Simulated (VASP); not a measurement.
# LuSe (Fm-3m) in VASP: further runs, part 2 of 2

VASP 6.6.1. Earlier steps stand in the parts before.

### Step 4. Single point, BLYP (volume scaled by 1.15)

Contents of INCAR:

```
PREC = Accurate ; ENCUT = 520
EDIFF = 1E-7 ; ISMEAR = 0
SIGMA = 0.05 ; LREAL = F
LASPH = T ; NELM = 80
ALGO = Fast ; ISIF = 2
LWAVE = F ; LCHARG = F
GGA = B5 ; ALDAX = 1.0
AGGAX = 1.0 ; AGGAC = 1.0
ALDAC = 0.0 ; NELECT = 60.5
```

Contents of LuSe.cif:

```cif
data_LuSe
_cell_length_a 5.84191695
_cell_length_b 5.84191695
_cell_length_c 5.84191695
_cell_angle_alpha 90.00000000
_cell_angle_beta 90.00000000
_cell_angle_gamma 90.00000000
_space_group_name_H-M_alt 'Fm-3m'
_space_group_name_Hall '-F 4 2 3'
_space_group_IT_number 225
loop_
_space_group_symop_operation_xyz
'x,y,z'
'-x,-y,-z'
'-y,x,z'
'y,-x,-z'
'-x,-y,z'
'x,y,-z'
'y,-x,z'
'-y,x,-z'
'x,-y,-z'
'-x,y,z'
'-y,-x,-z'
'y,x,z'
'-x,y,-z'
'x,-y,z'
'y,x,-z'
'-y,-x,z'
'z,x,y'
'-z,-x,-y'
'z,-y,x'
'-z,y,-x'
'z,-x,-y'
'-z,x,y'
'z,y,-x'
'-z,-y,x'
'-z,x,-y'
'z,-x,y'
'-z,-y,-x'
'z,y,x'
'-z,-x,y'
'z,x,-y'
'-z,y,x'
'z,-y,-x'
'y,z,x'
'-y,-z,-x'
'x,z,-y'
'-x,-z,y'
'-y,z,-x'
'y,-z,x'
'-x,z,y'
'x,-z,-y'
'-y,-z,x'
'y,z,-x'
'-x,-z,-y'
'x,z,y'
'y,-z,-x'
'-y,z,x'
'x,-z,y'
'-x,z,-y'
'x,y+1/2,z+1/2'
'-x,-y+1/2,-z+1/2'
'-y,x+1/2,z+1/2'
[... 62 lines left out ...]
'-z+1/2,-x,-y+1/2'
'z+1/2,-y,x+1/2'
'-z+1/2,y,-x+1/2'
'z+1/2,-x,-y+1/2'
'-z+1/2,x,y+1/2'
'z+1/2,y,-x+1/2'
'-z+1/2,-y,x+1/2'
'-z+1/2,x,-y+1/2'
'z+1/2,-x,y+1/2'
'-z+1/2,-y,-x+1/2'
'z+1/2,y,x+1/2'
'-z+1/2,-x,y+1/2'
'z+1/2,x,-y+1/2'
'-z+1/2,y,x+1/2'
'z+1/2,-y,-x+1/2'
'y+1/2,z,x+1/2'
'-y+1/2,-z,-x+1/2'
'x+1/2,z,-y+1/2'
'-x+1/2,-z,y+1/2'
'-y+1/2,z,-x+1/2'
'y+1/2,-z,x+1/2'
'-x+1/2,z,y+1/2'
'x+1/2,-z,-y+1/2'
'-y+1/2,-z,x+1/2'
'y+1/2,z,-x+1/2'
'-x+1/2,-z,-y+1/2'
'x+1/2,z,y+1/2'
'y+1/2,-z,-x+1/2'
'-y+1/2,z,x+1/2'
'x+1/2,-z,y+1/2'
'-x+1/2,z,-y+1/2'
'x+1/2,y+1/2,z'
'-x+1/2,-y+1/2,-z'
'-y+1/2,x+1/2,z'
'y+1/2,-x+1/2,-z'
'-x+1/2,-y+1/2,z'
'x+1/2,y+1/2,-z'
'y+1/2,-x+1/2,z'
'-y+1/2,x+1/2,-z'
'x+1/2,-y+1/2,-z'
'-x+1/2,y+1/2,z'
'-y+1/2,-x+1/2,-z'
'y+1/2,x+1/2,z'
'-x+1/2,y+1/2,-z'
'x+1/2,-y+1/2,z'
'y+1/2,x+1/2,-z'
'-y+1/2,-x+1/2,z'
'z+1/2,x+1/2,y'
'-z+1/2,-x+1/2,-y'
'z+1/2,-y+1/2,x'
'-z+1/2,y+1/2,-x'
'z+1/2,-x+1/2,-y'
'-z+1/2,x+1/2,y'
'z+1/2,y+1/2,-x'
'-z+1/2,-y+1/2,x'
'-z+1/2,x+1/2,-y'
'z+1/2,-x+1/2,y'
'-z+1/2,-y+1/2,-x'
'z+1/2,y+1/2,x'
'-z+1/2,-x+1/2,y'
'z+1/2,x+1/2,-y'
'-z+1/2,y+1/2,x'
'z+1/2,-y+1/2,-x'
'y+1/2,z+1/2,x'
'-y+1/2,-z+1/2,-x'
'x+1/2,z+1/2,-y'
'-x+1/2,-z+1/2,y'
'-y+1/2,z+1/2,-x'
'y+1/2,-z+1/2,x'
'-x+1/2,z+1/2,y'
'x+1/2,-z+1/2,-y'
'-y+1/2,-z+1/2,x'
'y+1/2,z+1/2,-x'
'-x+1/2,-z+1/2,-y'
'x+1/2,z+1/2,y'
'y+1/2,-z+1/2,-x'
'-y+1/2,z+1/2,x'
'x+1/2,-z+1/2,y'
'-x+1/2,z+1/2,-y'
loop_
_atom_site_label
_atom_site_type_symbol
_atom_site_symmetry_multiplicity
_atom_site_Wyckoff_symbol
_atom_site_fract_x
_atom_site_fract_y
_atom_site_fract_z
_atom_site_occupancy
Lu1 Lu 4 a 0.0000000000 0.0000000000 0.0000000000 1
Se1 Se 4 b 0.5000000000 0.0000000000 0.0000000000 1
```

Contents of KPOINTS:

```
Automatic mesh
0
Gamma
  5 5 5
```

Contents of POSCAR:

```
Lu Se
 1.0000000000000000
     5.8419169499999999    0.0000000000000000    0.0000000000000000
     0.0000000000000000    5.8419169499999999    0.0000000000000000
     0.0000000000000000    0.0000000000000000    5.8419169499999999
 Lu  Se 
   4   4
Cartesian
  0.0000000000000000  0.0000000000000000  0.0000000000000000
  0.0000000000000000  2.9209584749999999  2.9209584749999999
  2.9209584749999999  0.0000000000000000  2.9209584749999999
  2.9209584749999999  2.9209584749999999  0.0000000000000000
  2.9209584749999995  0.0000000000000000  0.0000000000000000
  0.0000000000000000  2.9209584749999995  0.0000000000000000
  0.0000000000000000  0.0000000000000000  2.9209584749999995
  2.9209584749999995  2.9209584749999999  2.9209584749999999
```

Launch:

```sh
$ ase convert -i cif -o vasp LuSe.cif POSCAR
$ cat potpaw_PBE.64/Lu_3/POTCAR potpaw_PBE.64/Se/POTCAR > POTCAR
$ mpirun -np 1 vasp_std > vasp.out
```

Run time: 8.1 min. Hardware: 1 thread of Intel Xeon Platinum 8488C (Sapphire Rapids), shared host; peak memory 0.36 GiB.

These settings aren't checked as converged (typed here: NELECT = 60.5): the numbers below hold their error.

What came out:

```
Free energy            : -34.9666 eV
Band gap on the k mesh : none (metal or under the smearing width)
```

Caveat: the cell is charged against a uniform background, so pressure and absolute levels hang on convention; the PAW data sets were made with another functional, which shifts forces and pressure a little.

### Step 5. Single point, PBEsol (cell strained at random at fixed volume)

Contents of run.py:

```python
from ase import Atoms
from ase.calculators.vasp import Vasp
from ase.dft.bandgap import bandgap

atoms = Atoms(
    ['Lu', 'Se'],
    cell=[[0.005764, 2.828601, 2.819384], [2.722803, 0.053883, 2.771265], [2.789041, 2.84672, -0.012356]],
    scaled_positions=[[0.0, 0.0, 0.0], [0.5, 0.5, 0.5]],
    pbc=True,
)
calc = Vasp(
    directory='calc',
    xc='pbesol',
    pp='PBE',
    setups='recommended',
    prec='Accurate',
    encut=520,
    ediff=1e-06,
    ismear=0,
    sigma=0.1,
    lreal=False,
    lasph=True,
    nelm=60,
    algo='Fast',
    isif=2,
    lwave=False,
    lcharg=False,
    kpts=[8, 8, 8],
    gamma=True,
    nbands=14,
)
atoms.calc = calc

print('energy (eV):', atoms.get_potential_energy())
print('free energy (eV):', atoms.get_potential_energy(force_consistent=True))
print('forces (eV/A):')
print(atoms.get_forces())
print('stress (eV/A^3, Voigt):', atoms.get_stress())
print('Fermi level (eV):', calc.get_fermi_level())
gap, top, bottom = bandgap(calc)
print('band gap (eV):', gap, 'from (spin, k, band)', top, 'to', bottom)
```

Launch:

```sh
$ python run.py
```

It took 2.1 min on 1 thread of Intel Xeon Platinum 8488C (Sapphire Rapids), shared host; peak memory 0.31 GiB.

The run converged. Its results:

```
Free energy            : -12.0614 eV
Pressure               : -1.1 GPa
Band gap on the k mesh : none (metal or under the smearing width)
```

Stress tensor (GPa, compression positive):
```
 1.26 -0.34  0.34
-0.34 -2.64 -0.26
 0.34 -0.26 -2.05
```

Levels at points of the mesh, in eV from the Fermi level:
```tsv
k point	band 3	band 4	band 5	band 6	band 7	band 8	band 9	band 10	band 11	band 12
(0.00, 0.00, 0.00)	-27.82	-15.83	-3.15	-3.12	-2.94	-0.33	-0.29	-0.01	0.33	0.71
(0.50, 0.00, 0.00)	-27.84	-14.50	-7.75	-5.19	-5.00	1.60	2.51	2.60	3.10	5.42
(0.00, 0.50, 0.00)	-27.86	-14.44	-7.70	-5.28	-5.23	1.47	2.68	2.88	2.98	5.38
(0.50, 0.50, 0.00)	-27.88	-14.91	-6.07	-4.24	-4.01	-2.36	1.13	2.04	3.80	3.96
(0.00, 0.00, 0.50)	-27.83	-14.52	-7.77	-5.12	-4.96	1.64	2.52	2.64	2.94	5.40
(0.50, 0.00, 0.50)	-27.88	-14.92	-6.09	-4.21	-4.02	-2.36	1.14	2.02	3.81	3.96
(0.00, 0.50, 0.50)	-27.89	-14.88	-5.98	-4.27	-4.16	-2.36	1.08	2.08	3.86	3.88
(0.50, 0.50, 0.50)	-27.84	-14.50	-7.76	-5.17	-4.98	1.61	2.49	2.60	3.09	5.47
```

Caveat: the PAW data sets were made with another functional, which shifts forces and pressure a little. The run has no spin-orbit coupling, so splittings on Lu are missing.
